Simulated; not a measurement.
The system is PbO (Litharge).

```xyz
4
Lattice="3.9900 0.0000 0.0000 0.0000 3.9900 0.0000 0.0000 0.0000 5.0100" Properties=species:S:1:pos:R:3 pbc="T T T"
Pb    1.9950    0.0000    3.8076
Pb    0.0000    1.9950    1.2024
O     1.9950    1.9950    0.0000
O     0.0000    0.0000    0.0000
```

Base run:

* Program: an electronic-structure code
* Functional: HSE06 form with a typed share of exact exchange
* Potentials or basis: built-in PAW
* Cutoff: 420 eV (not typed: the program's choice for these potentials)
* k mesh: 4 × 4 × 3
* Occupations: fermi-dirac, width 0.05 eV
* Spin: no spin polarisation

Its results: band gap on the k mesh 2.26 eV, indirect (least direct gap 3.88 eV); pressure -3.1 GPa; largest force 1.005 eV/Å.

**Question.** The run is repeated on the same cell with these changes: share of exact exchange from 0.4 to 0.3. What comes out?

**Answer.** Band gap on the k mesh 1.97 eV, indirect (least direct gap 3.47 eV); pressure -1.6 GPa; largest force 0.770 eV/Å.

Caveats: odd divisions of the mesh miss points on the zone boundary, where band edges often lie, so the gap on the mesh can be too wide; spin-orbit coupling is left out, which as a rule narrows the gap of such compounds by several tenths of an eV; the PAW data sets come from PBE, with cores solved anew for the run's functional, which leaves a small shift of forces and pressure; the thresholds are loose for stress; forces of over 1 eV/Å show positions far from the minimum, so gaps and moduli don't describe the material at rest (some runs).

A k mesh can miss the band edges.

Time and hardware: of two timed runs behind this (inputs of 4 atoms), the shorter took 18 s of wall time and the longer 21 s, on 2 threads of Intel Xeon 6975P-C (Granite Rapids). Launch command: `dft run input.yaml --threads 2 --pin off --max-ram 5632MiB --backend cpu --events-out ev --progress --plain --runs-dir out`. The hosts were shared, so the times are rough. The program was a development build.
